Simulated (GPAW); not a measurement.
# Au (Cmcm) in GPAW: further runs, part 2 of 2

GPAW 26.7.0.

### Step 5. Relaxation of cell and atoms, PBEsol+D3(BJ)+ATM

Input file run.py:

```python
from ase import Atoms
from ase.calculators.mixing import SumCalculator
from ase.filters import FrechetCellFilter
from ase.io import write
from ase.optimize import BFGS
from dftd3.ase import DFTD3
from gpaw import GPAW, PW, setup_paths

setup_paths.insert(0, '.')

atoms = Atoms(['Au', 'Au'],
              cell=[[1.411309965, -2.555933025, 0.0],
                    [1.411309965, 2.555933025, 0.0],
                    [0.0, 0.0, 4.89316961]],
              scaled_positions=[[0.33467203, 0.66532797, 0.25],
                                [0.66532797, 0.33467203, 0.75]],
              pbc=True)

calc = GPAW(mode=PW(600),
            xc='PBEsol',
            kpts={'size': (8, 8, 4), 'gamma': True},
            occupations={'name': 'fermi-dirac', 'width': 0.05},
            nbands=23,
            convergence={'density': 1e-05, 'forces': 0.0001},
            maxiter=150,
            txt='gpaw.txt')
atoms.calc = SumCalculator([calc, DFTD3(damping='d3bj', params_tweaks=dict(method='pbesol', atm=True))])
opt = BFGS(FrechetCellFilter(atoms), trajectory='relax.traj', logfile='-')
done = opt.run(fmax=0.02, steps=60)
calc.write('gs.gpw')
write('result.traj', atoms)
print('Converged:', done)
print('Cell:', atoms.cell.cellpar().round(4))
print('Volume:', round(atoms.get_volume(), 4))
print(atoms.get_scaled_positions().round(5))
```

Command:

```bash
$ gpaw-setup -f PBEsol Au
$ OMP_NUM_THREADS=1 python run.py
```

It took 4.1 min on 1 thread of Intel Xeon 6975P-C (Granite Rapids), shared host; peak memory 0.38 GiB.

It converged, with:

```
Free energy                            : -8.7209 eV
Relaxed volume                         : 16.93 Å³/atom
Relaxed cell                           : a = 2.941 Å, b = 2.941 Å, c = 4.708 Å, α = 90.00°, β = 90.00°, γ = 123.71°
Space group after relaxing (to 0.05 Å) : Cmcm (No. 63)
Energy gained by relaxing              : 22.2 meV/atom
Ionic steps                            : 13
Pressure after relaxing                : 0.0 GPa
Band gap on the k mesh                 : none (metal or under the smearing width)
Dispersion energy per atom             : -0.550 eV
```

Stress tensor (GPa, compression positive):
```
 0.13  0.00  0.00
 0.00 -0.11  0.00
 0.00  0.00 -0.10
```

The path:
```csv
step,energy change (eV),largest force (eV/Å),pressure (GPa),volume (Å³)
1,0.0000,0.0012,-6.59,35.30
2,-0.0192,0.0024,-4.18,34.76
3,-0.0322,0.0167,0.64,33.81
4,-0.0334,0.0176,0.38,33.86
5,-0.0402,0.0670,-1.02,34.07
6,-0.0408,0.0619,-0.35,33.95
7,-0.0411,0.0643,0.06,33.87
8,-0.0415,0.0661,0.41,33.81
9,-0.0424,0.0597,0.90,33.72
10,-0.0433,0.0367,1.05,33.68
11,-0.0441,0.0099,0.62,33.76
12,-0.0444,0.0020,0.05,33.85
13,-0.0444,0.0019,-0.03,33.87
```

Final structure:
```cif
data_structure
_symmetry_space_group_name_H-M 'P 1'
_symmetry_Int_Tables_number 1
_cell_length_a 2.9408
_cell_length_b 2.9408
_cell_length_c 4.7077
_cell_angle_alpha 90.000
_cell_angle_beta 90.000
_cell_angle_gamma 123.711
_cell_volume 33.87
loop_
_atom_site_label
_atom_site_type_symbol
_atom_site_fract_x
_atom_site_fract_y
_atom_site_fract_z
_atom_site_occupancy
Au1 Au 0.34264 0.65736 0.25000 1
Au2 Au 0.65736 0.34264 0.75000 1
```

Levels at points of the mesh, in eV from the Fermi level:
```csv
k point,band 8,band 9,band 10,band 11,band 12,band 13,band 14,band 15
"(0.00, 0.00, 0.00)",-3.85,-3.46,-2.27,-2.11,-1.09,3.07,14.67,17.37
"(0.00, 0.00, 0.50)",-4.28,-2.87,-2.87,-2.50,-2.50,11.40,11.40,15.57
"(0.50, 0.00, 0.00)",-1.97,-1.95,-1.82,0.38,1.83,6.19,7.51,8.06
"(0.50, 0.00, 0.50)",-2.58,-1.81,-1.81,0.66,0.66,4.26,4.26,13.05
"(0.50, 0.50, 0.00)",-2.12,-1.85,-1.82,0.07,0.84,5.79,6.97,7.51
"(0.50, 0.50, 0.50)",-2.30,-1.94,-1.94,-0.22,-0.22,3.46,3.46,13.43
```

Caveat: with this Au data set, volumes or pressures lay over 1.5 % or 2 GPa off other programs in two to four cells of ten; the real-space grid changes only in steps as the cell moves; pairwise dispersion overbinds metals, which lowers pressure and volume.

### Step 6. Relaxation of cell and atoms, PBEsol+D4

run.py: that of step 5 with these lines changed.

```diff
@@ -5,3 +5,3 @@
 from ase.optimize import BFGS
-from dftd3.ase import DFTD3
+from dftd4.ase import DFTD4
 from gpaw import GPAW, PW, setup_paths
@@ -26,3 +26,3 @@
             txt='gpaw.txt')
-atoms.calc = SumCalculator([calc, DFTD3(damping='d3bj', params_tweaks=dict(method='pbesol', atm=True))])
+atoms.calc = SumCalculator([calc, DFTD4(method='pbesol')])
 opt = BFGS(FrechetCellFilter(atoms), trajectory='relax.traj', logfile='-')
```

Potentials or basis: PAW data sets generated in the run's folder for this functional, pw.

Command:

```bash
$ gpaw-setup -f PBEsol Au
$ OMP_NUM_THREADS=1 python run.py
```

Wall time 4 min (1 thread of Intel Xeon 6975P-C (Granite Rapids), shared host); peak memory 0.35 GiB.

Results (log left out):

| Property | Result |
| --- | --- |
| Free energy | -8.4197 eV |
| Relaxed volume | 17.03 Å³/atom |
| Relaxed cell | a = 2.946 Å, b = 2.946 Å, c = 4.717 Å, α = 90.00°, β = 90.00°, γ = 123.74° |
| Space group after relaxing (to 0.05 Å) | Cmcm (No. 63) |
| Energy gained by relaxing | 17.9 meV/atom |
| Ionic steps | 12 |
| Pressure after relaxing | 0.0 GPa |
| Band gap on the k mesh | none (metal or under the smearing width) |
| Dispersion energy per atom | -0.397 eV |

Stress tensor (GPa, compression positive):
```
 0.11  0.00  0.00
 0.00 -0.04  0.00
 0.00  0.00 -0.05
```

Step by step:
| step | energy change (eV) | largest force (eV/Å) | pressure (GPa) | volume (Å³) |
| --- | --- | --- | --- | --- |
| 1 | 0.0000 | 0.0019 | -5.60 | 35.30 |
| 2 | -0.0141 | 0.0012 | -3.55 | 34.84 |
| 3 | -0.0244 | 0.0131 | 0.59 | 34.01 |
| 4 | -0.0255 | 0.0143 | 0.43 | 34.04 |
| 5 | -0.0304 | 0.0975 | -0.36 | 34.17 |
| 6 | -0.0327 | 0.0554 | -0.13 | 34.11 |
| 7 | -0.0328 | 0.0582 | -0.05 | 34.09 |
| 8 | -0.0337 | 0.0640 | 0.36 | 34.01 |
| 9 | -0.0344 | 0.0537 | 0.58 | 33.96 |
| 10 | -0.0353 | 0.0233 | 0.56 | 33.96 |
| 11 | -0.0358 | 0.0032 | 0.20 | 34.02 |
| 12 | -0.0358 | 0.0012 | 0.00 | 34.05 |

Final structure:
```
CELL_PARAMETERS angstrom
1.38909 -2.59835 0.00000
1.38909 2.59835 0.00000
0.00000 0.00000 4.71695
ATOMIC_POSITIONS crystal
Au 0.34254 0.65746 0.25000
Au 0.65746 0.34254 0.75000
```

Levels at points of the mesh, in eV from the Fermi level:
| k point | band 7 | band 8 | band 9 | band 10 | band 11 | band 12 | band 13 | band 14 | band 15 | band 16 |
| --- | --- | --- | --- | --- | --- | --- | --- | --- | --- | --- |
| (0.00, 0.00, 0.00) | -4.00 | -3.83 | -3.44 | -2.27 | -2.11 | -1.06 | 3.03 | 14.65 | 17.35 | 17.94 |
| (0.00, 0.00, 0.50) | -4.25 | -4.25 | -2.86 | -2.86 | -2.50 | -2.50 | 11.35 | 11.35 | 15.55 | 15.55 |
| (0.50, 0.00, 0.00) | -3.65 | -1.97 | -1.95 | -1.82 | 0.38 | 1.81 | 6.17 | 7.49 | 8.01 | 9.64 |
| (0.50, 0.00, 0.50) | -2.56 | -2.56 | -1.81 | -1.81 | 0.67 | 0.67 | 4.23 | 4.23 | 13.01 | 13.01 |
| (0.50, 0.50, 0.00) | -4.21 | -2.12 | -1.85 | -1.82 | 0.06 | 0.83 | 5.76 | 6.93 | 7.47 | 10.94 |
| (0.50, 0.50, 0.50) | -2.29 | -2.29 | -1.94 | -1.94 | -0.21 | -0.21 | 3.42 | 3.42 | 13.39 | 13.39 |

Caveat: with this Au data set, volumes or pressures lay over 1.5 % or 2 GPa off other programs in two to four cells of ten; the real-space grid changes only in steps as the cell moves; pairwise dispersion overbinds metals, which lowers pressure and volume. Spin-orbit coupling is left out, which matters for the levels of Au.

### Step 7. The reference run

An earlier run on the cell as given: functional PBEsol; potentials or basis PAW data sets generated in the run's folder for this functional; cutoff 600 eV; basis pw; k mesh 11 × 11 × 6; occupations fermi-dirac, width 0.05 eV; no spin polarisation.

* Pressure: -2.8 GPa
* Largest force: 0.027 eV/Å
* Band gap on the k mesh: none (metal or under the smearing width)

### Step 8. Overview

```csv
task,level,cell,k mesh,optimizer,fmax,max steps,convergence,gap on the mesh (eV),pressure (GPa),relaxed volume (Å³/atom)
relaxation of cell and atoms,PBEsol,relaxed,8 × 8 × 4,BFGS,0.02 eV/Å,60,density=1e-05 forces=0.0001,none,0.1,17.36
relaxation of cell and atoms,PBEsol+D3,relaxed,8 × 8 × 4,BFGS,0.02 eV/Å,60,density=1e-05 forces=0.0001,none,0.0,16.88
relaxation of cell and atoms,PBEsol+D3(BJ),relaxed,8 × 8 × 4,BFGS,0.02 eV/Å,60,density=1e-05 forces=0.0001,none,-0.1,16.79
relaxation of cell and atoms,PBEsol+D3(BJ)+ATM,relaxed,8 × 8 × 4,BFGS,0.02 eV/Å,60,density=1e-05 forces=0.0001,none,0.0,16.93
relaxation of cell and atoms,PBEsol+D4,relaxed,8 × 8 × 4,BFGS,0.02 eV/Å,60,density=1e-05 forces=0.0001,none,0.0,17.03
single point,PBEsol,as given,11 × 11 × 6,-,-,-,-,none,-2.8,-
```

Alike in all rows: potentials or basis PAW data sets generated in the run's folder for this functional, pw; no spin polarisation; cutoff (eV) 600; smearing fermi-dirac 0.05 eV.

Caveats: with this Au data set, volumes or pressures lay over 1.5 % or 2 GPa off other programs in two to four cells of ten; the real-space grid changes only in steps as the cell moves (some runs); pairwise dispersion overbinds metals, which lowers pressure and volume (some runs).

Absolute energies hang on the potentials; compare differences alone.
